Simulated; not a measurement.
Set up this calculation, as the native input.

```yaml
Task: single point
Functional: PBE
Potentials_or_basis: built-in PAW
Cutoff: "420 eV (not typed: the program's choice for these potentials)"
k_mesh: 9 × 9 × 9
Occupations: fermi-dirac, width 0.05 eV
Spin: collinear spin, ferromagnetic start
Starting_moments: "[0.8, 0.0, 0.0] μB"
Fixed_moment: 0.8 μB
```

FeO2:

```
CELL_PARAMETERS angstrom
1.49585 0.86363 4.92114
-1.49585 0.86363 4.92114
0.00000 -1.72726 4.92114
ATOMIC_POSITIONS crystal
Fe 0.50000 0.50000 0.50000
O 0.23208 0.23208 0.23208
O 0.76792 0.76792 0.76792
```

The cell comes from a database or a generator and needn't be the stable form of this composition.

The input as run:

input.yaml

```yaml
crystal:
  lattice:
    - [1.4958539147, 0.8636316603, 4.9211385085]
    - [-1.4958539147, 0.8636316603, 4.9211385085]
    - [0.0, -1.7272633207, 4.9211385085]
  atoms:
    - { symbol: Fe, position: [0.5, 0.5, 0.5], spin: 0.8 }
    - { symbol: O, position: [0.232084, 0.232084, 0.232084] }
    - { symbol: O, position: [0.767916, 0.767916, 0.767916] }
hamiltonian:
  xc: pbe
  pseudopotentials: { kind: paw }
magnetization:
  spin_polarized: true
  initial_magnetization: 0.8
  spin_locking: { lock_magnetization: hard }
kpoints:
  mp_grid: { grid: [9, 9, 9] }
scf:
  occupations: { method: fermi_dirac, width: 0.05 }
  lower_state_search: "off"
output:
  forces: true
  stress: true
  eigenvalues: true
  write_density: true
  write_potential: true
  elf: true
  volumetric_format: npy
```

Potentials or basis: built-in PAW.

Command:

```sh
$ dft run input.yaml --threads 2 --pin off --max-ram 5632MiB --backend cpu --events-out ev --progress --plain --runs-dir out
```

Results of the run:

```json
{
 "Pressure": "-21.5 GPa",
 "Largest force": "1.594 eV/Å",
 "Net moment": "0.80 μB per cell",
 "Absolute moment": "0.94 μB per cell",
 "Site moments": "Fe +0.69; O +0.02 μB"
}
```

Caveat: the pressure holds a Pulay correction of +0.7 GPa for the finite cutoff; the total moment is fixed, so each spin has its own Fermi level; a cell with one magnetic atom can't hold antiferromagnetic order, which such compounds often take; forces of over 1 eV/Å show positions far from the minimum, so gaps and moduli don't describe the material at rest; the thresholds are loose for stress.

Run time: 9.3 s on 2 threads of Arm Neoverse V1, on a shared host, peak memory 0.37 GiB.
